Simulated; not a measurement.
## K3YF6: ³⁹K NMR of the central transition

Cell: a Materials Project structure (computed, not necessarily an observed phase), atoms as given.

```cif
data_K3YF6
_symmetry_space_group_name_H-M 'P2_1/c'
_symmetry_Int_Tables_number 14
_cell_length_a 6.2823
_cell_length_b 6.5671
_cell_length_c 10.7795
_cell_angle_alpha 90.000
_cell_angle_beta 124.171
_cell_angle_gamma 90.000
loop_
_atom_site_label
_atom_site_type_symbol
_atom_site_symmetry_multiplicity
_atom_site_Wyckoff_symbol
_atom_site_fract_x
_atom_site_fract_y
_atom_site_fract_z
K1 K 4 e 0.2763 0.0563 0.7569
K5 K 2 d 0.5000 0.0000 0.5000
Y Y 2 a 0.0000 0.5000 0.5000
F9 F 4 e 0.1056 0.0634 0.2259
F13 F 4 e 0.7520 0.2682 0.9235
F17 F 4 e 0.6695 0.6776 0.4501
```

One atom of each set is listed.

Method: Kohn–Sham DFT, PBE, plane waves and PAW, scalar-relativistic, 420 eV cutoff, Γ-centred 5×4×3 k-points, Fermi–Dirac smearing 0.02 eV.

³⁹K has I = 3/2 and Q = 60.30 mb (Pyykkö 2018); at 7.05 T its Larmor frequency is ν₀ = 14.0 MHz. Only the quadrupole interaction is simulated: positions count from each site's isotropic chemical shift, and J coupling is left out, as are shift anisotropy and dipolar coupling, which fast spinning averages.

(1) What does the ³⁹K spectrum (fast magic-angle spinning) show for each site?

## Answers

(1) 

```json
{"site": "K1", "first shell": "7 F at 2.63–3.09 Å; also 1 F at 3.43 Å", "C_Q (MHz)": "-2.17", "η": "0.92", "P_Q (MHz)": "2.46", "δ_QIS (ppm)": "-768", "breadth (kHz)": "24.0"}
{"site": "K5", "first shell": "6 F at 2.56–2.64 Å", "C_Q (MHz)": "-1.87", "η": "0.14", "P_Q (MHz)": "1.87", "δ_QIS (ppm)": "-447", "breadth (kHz)": "14.0"}
```

δ_QIS = −(ν_Q²/30ν₀²)[I(I+1) − 3/4](1 + η²/3) × 10⁶ ppm with ν_Q = 3|C_Q|/[2I(2I−1)]; it falls as 1/B₀² in ppm, and the breadth as 1/B₀ in kHz.

The broadest static pattern spans 81 kHz. The table holds for spinning faster than that; slower spinning leaves sidebands.

The run behind this (20 atoms in its input) needed 95 s on one thread of Arm Neoverse V1, with a peak memory of 0.94 GiB. Launch command: `dft run input.yaml --threads 1 --pin off --max-ram 2560MiB --backend cpu --events-out ev --progress --plain --runs-dir out`. The host was shared, so the time is rough. The program was a development build.
